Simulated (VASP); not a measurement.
# TaRu under changes of volume

One of the cells (15.226 Å³/atom); the others are scaled copies at fixed shape and fractional positions:

```
Ta Ru
1.0
     3.00738    0.00000    0.00000
     0.00000    3.00738    0.00000
     0.00000    0.00000    3.36702
Ta Ru
1 1
Direct
  0.50000 0.50000 0.50000
  0.00000 0.00000 0.00000
```

| Item | Value |
| --- | --- |
| Program | VASP 6.6.1 |
| Functional | LDA |
| Potentials or basis | VASP PAW LDA potentials, release 64 (Ta_pv, Ru_pv) |
| Cutoff | 520 eV |
| k mesh | 8 × 8 × 8 |
| Occupations | fermi-dirac, width 0.05 eV |
| Spin | no spin polarisation |

```csv
volume (Å³/atom),energy over the lowest point (meV/atom),pressure (GPa)
14.617,23.56,12.7
14.922,?,?
15.226,0.00,0.0
15.531,5.13,-5.4
15.835,20.08,-10.3
```

What does the run at 14.922 Å³/atom give?

Energy over the lowest point 5.74 meV/atom; pressure 6.0 GPa.

Worked out: A Birch-Murnaghan fit of order 2 (a polynomial in V^(-2/3)) to the other rows has its minimum at 15.23 Å³/atom with B0 = V·E''(V) = 286 GPa at fixed shape and positions, which overstates the stiffness. It gives 5.75 meV/atom at 14.922 Å³/atom, against the run's 5.74, and -dE/dV = 6.1 GPa, against 6.0.

Energies are extrapolated to zero smearing.

Time and hardware: 5 timed runs behind this (LDA equation of state; inputs of 2 atoms) took 24 to 28 s of wall time each (median 26 s), on one MPI rank of Intel Xeon Platinum 8259CL (Skylake/Cascade Lake). Launch command: `mpirun -np 1 vasp_std > vasp.out`. The hosts were shared with other jobs, which can slow a run.
